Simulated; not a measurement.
A relaxation computed with an electronic-structure code, from input to last step.

```yaml
crystal:
  lattice:
    - [3.33, -5.825, 0.0]
    - [3.33, 5.825, 0.0]
    - [-2.0713146338, 0.0, 6.3297121331]
  atoms:
    - { symbol: Ga, position: [0.2131, 0.7267, 0.9967] }
    - { symbol: Ga, position: [0.7267, 0.2131, 0.4967] }
    - { symbol: Ga, position: [0.5798, 0.4202, 0.0] }
    - { symbol: Ga, position: [0.4202, 0.5798, 0.5] }
    - { symbol: Se, position: [0.6161, 0.1017, 0.1073] }
    - { symbol: Se, position: [0.1017, 0.6161, 0.6073] }
    - { symbol: Se, position: [0.2504, 0.414, 0.1116] }
    - { symbol: Se, position: [0.414, 0.2504, 0.6116] }
    - { symbol: Se, position: [0.9481, 0.7895, 0.1368] }
    - { symbol: Se, position: [0.7895, 0.9481, 0.6368] }
basis:
  ecutwfc: 420
kpoints:
  mp_grid: { grid: [6, 6, 4] }
hamiltonian:
  xc: pbe
scf:
  occupations: { method: gaussian, width: 0.02 }
output:
  forces: true
  stress: true
  eigenvalues: true
relax:
  adjacent_minimum: "off"
  f_tol: 0.01
  max_steps: 40
```

```bash
dft run input.yaml --threads 2 --pin off --max-ram 5120MiB --backend cpu --events-out ev --progress --plain --runs-dir out
```

Level of theory: DFT PBE, scalar-relativistic, plane waves, PAW.

Of 5 frames 5 are shown, positions in Å and forces in eV/Å; the SCF threshold varies from step to step.

```xyz
10
Lattice="3.3300 -5.8250 0.0000 3.3300 5.8250 0.0000 -2.0713 0.0000 6.3297" Properties=species:S:1:pos:R:3:forces:R:3 pbc="T T T" step=1 free_energy_over_end_meV_per_atom=5.35
Ga    1.0651    2.9917    6.3088    0.1843   -0.3091   -0.1754
Ga    2.1007   -2.9917    3.1440    0.1843    0.3091   -0.1754
Ga    3.3300   -0.9297    0.0000    0.0064   -0.2141   -0.1374
Ga    2.2943    0.9297    3.1649    0.0064    0.2141   -0.1374
Se    2.1680   -2.9964    0.6792    0.0297   -0.1338   -0.0434
Se    1.1324    2.9964    3.8440    0.0297    0.1338   -0.0434
Se    1.9813    0.9530    0.7064   -0.2350    0.0327    0.0992
Se    0.9456   -0.9530    3.8713   -0.2350   -0.0327    0.0992
Se    5.5029   -0.9238    0.8659    0.0147    0.4098    0.2570
Se    4.4672    0.9238    4.0308    0.0147   -0.4098    0.2570
10
Lattice="3.3300 -5.8250 0.0000 3.3300 5.8250 0.0000 -2.0713 0.0000 6.3297" Properties=species:S:1:pos:R:3:forces:R:3 pbc="T T T" step=2 free_energy_over_end_meV_per_atom=0.51
Ga    1.0690    2.9623    6.3012    0.0362   -0.1112   -0.0739
Ga    2.1046   -2.9623    3.1364    0.0362    0.1112   -0.0739
Ga    3.3317   -0.9698    0.0015    0.0315   -0.0900   -0.0597
Ga    2.2961    0.9698    3.1663    0.0315    0.0900   -0.0597
Se    2.1782   -3.0550    0.6647    0.0128   -0.0073    0.0420
Se    1.1425    3.0550    3.8295    0.0128    0.0073    0.0420
Se    1.9529    0.9253    0.7101   -0.0282    0.0567    0.0473
Se    0.9172   -0.9253    3.8750   -0.0282   -0.0567    0.0473
Se    5.5155   -0.9187    0.8827   -0.0524    0.0854    0.0444
Se    4.4798    0.9187    4.0476   -0.0524   -0.0854    0.0444
10
Lattice="3.3300 -5.8250 0.0000 3.3300 5.8250 0.0000 -2.0713 0.0000 6.3297" Properties=species:S:1:pos:R:3:forces:R:3 pbc="T T T" step=3 free_energy_over_end_meV_per_atom=0.04
Ga    1.0743    2.9426    6.2993   -0.0143   -0.0160   -0.0062
Ga    2.1100   -2.9426    3.1344   -0.0143    0.0160   -0.0062
Ga    3.3302   -0.9948   -0.0057    0.0261   -0.0165   -0.0167
Ga    2.2946    0.9948    3.1591    0.0261    0.0165   -0.0167
Se    2.1829   -3.0766    0.6704    0.0031    0.0140    0.0044
Se    1.1472    3.0766    3.8352    0.0031   -0.0140    0.0044
Se    1.9505    0.9142    0.7096   -0.0066    0.0184    0.0103
Se    0.9149   -0.9142    3.8745   -0.0066   -0.0184    0.0103
Se    5.5092   -0.9315    0.8867   -0.0084    0.0035    0.0082
Se    4.4736    0.9315    4.0516   -0.0084   -0.0035    0.0082
10
Lattice="3.3300 -5.8250 0.0000 3.3300 5.8250 0.0000 -2.0713 0.0000 6.3297" Properties=species:S:1:pos:R:3:forces:R:3 pbc="T T T" step=4 free_energy_over_end_meV_per_atom=0.01
Ga    1.0702    2.9403    6.2992    0.0066   -0.0006   -0.0087
Ga    2.1059   -2.9403    3.1343    0.0066    0.0006   -0.0087
Ga    3.3365   -0.9977   -0.0107   -0.0108    0.0057    0.0018
Ga    2.3008    0.9977    3.1541   -0.0108   -0.0057    0.0018
Se    2.1805   -3.0732    0.6711    0.0008   -0.0011    0.0038
Se    1.1448    3.0732    3.8360    0.0008    0.0011    0.0038
Se    1.9514    0.9124    0.7087   -0.0010   -0.0014    0.0038
Se    0.9157   -0.9124    3.8735   -0.0010    0.0014    0.0038
Se    5.5086   -0.9335    0.8921    0.0044   -0.0027   -0.0008
Se    4.4730    0.9335    4.0569    0.0044    0.0027   -0.0008
10
Lattice="3.3300 -5.8250 0.0000 3.3300 5.8250 0.0000 -2.0713 0.0000 6.3297" Properties=species:S:1:pos:R:3:forces:R:3 pbc="T T T" step=5 free_energy_over_end_meV_per_atom=0.00
Ga    1.0710    2.9397    6.2977    0.0010   -0.0006   -0.0001
Ga    2.1066   -2.9397    3.1328    0.0010    0.0006   -0.0001
Ga    3.3351   -0.9967   -0.0092   -0.0005    0.0001    0.0007
Ga    2.2995    0.9967    3.1557   -0.0005   -0.0001    0.0007
Se    2.1811   -3.0738    0.6707    0.0003    0.0009    0.0000
Se    1.1454    3.0738    3.8356    0.0003   -0.0009    0.0000
Se    1.9509    0.9127    0.7100   -0.0009   -0.0002   -0.0011
Se    0.9152   -0.9127    3.8748   -0.0009    0.0002   -0.0011
Se    5.5091   -0.9344    0.8911    0.0001    0.0000    0.0005
Se    4.4735    0.9344    4.0560    0.0001    0.0000    0.0005
```

Time: 3.1 min on 2 threads of Intel(R) Xeon(R) Platinum 8488C (Sapphire Rapids), on a shared host, peak memory 1.1 GiB.